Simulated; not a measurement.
Crystal: Sr3AsN.

```
Sr As N
1.0
     5.09567    0.00000    0.00000
     0.00000    5.09567    0.00000
     0.00000    0.00000    5.09567
Sr As N
3 1 1
Direct
  0.50000 0.50000 0.00000
  0.50000 0.00000 0.50000
  0.00000 0.50000 0.50000
  0.00000 0.00000 0.00000
  0.50000 0.50000 0.50000
```

The cell comes from a database or a generator and needn't be the stable form of this composition.

* Program: an electronic-structure code
* Task: single point
* Functional: PBE
* Potentials or basis: built-in PAW
* Cutoff: 420 eV (not typed: the program's choice for these potentials)
* k mesh: 5 × 5 × 5
* Occupations: fermi-dirac, width 0.05 eV
* Spin: no spin polarisation

On this cell: pressure 0.5 GPa; largest force zero by symmetry; band gap on the k mesh 0.48 eV, direct.

The same run follows on a disturbed copy (atoms moved at random, drawn with an rms of 0.05 Å):

```xyz
5
Lattice="5.0957 0.0000 0.0000 0.0000 5.0957 0.0000 0.0000 0.0000 5.0957" Properties=species:S:1:pos:R:3 pbc="T T T"
Sr    2.5533    2.5170    0.0114
Sr    2.5776   -0.0004    2.5072
Sr    0.0441    2.5705    2.5802
As    0.0106    0.0233    0.0063
N     2.5392    2.6072    2.5739
```

Task: What does the disturbed cell give?

Result: The energy moves by +2.7 meV/atom; pressure 0.5 GPa; largest force 0.248 eV/Å; band gap on the k mesh 0.49 eV, direct.

Forces on the atoms (eV/Å):
```
Sr   0.073  0.054 -0.059
Sr   0.047  0.099  0.086
Sr  -0.248 -0.005  0.008
As   0.003  0.030  0.027
N    0.124 -0.177 -0.062
```

Stress tensor (GPa, compression positive):
```
 0.59  0.00  0.00
 0.00  0.57 -0.01
 0.00 -0.01  0.44
```

Caveats: odd divisions of the mesh miss points on the zone boundary, where band edges often lie, so the gap on the mesh can be too wide.

A k mesh can miss the band edges.

Time and hardware: of two timed runs behind this (PBE single point; inputs of 5 atoms), the shorter took 1.4 s of wall time and the longer 13 s, on 2 threads of Arm Neoverse V1. Launch command: `dft run input.yaml --threads 2 --pin off --max-ram 5120MiB --backend cpu --events-out ev --progress --plain --runs-dir out`. The hosts were shared, so the times are rough. The program was a development build.
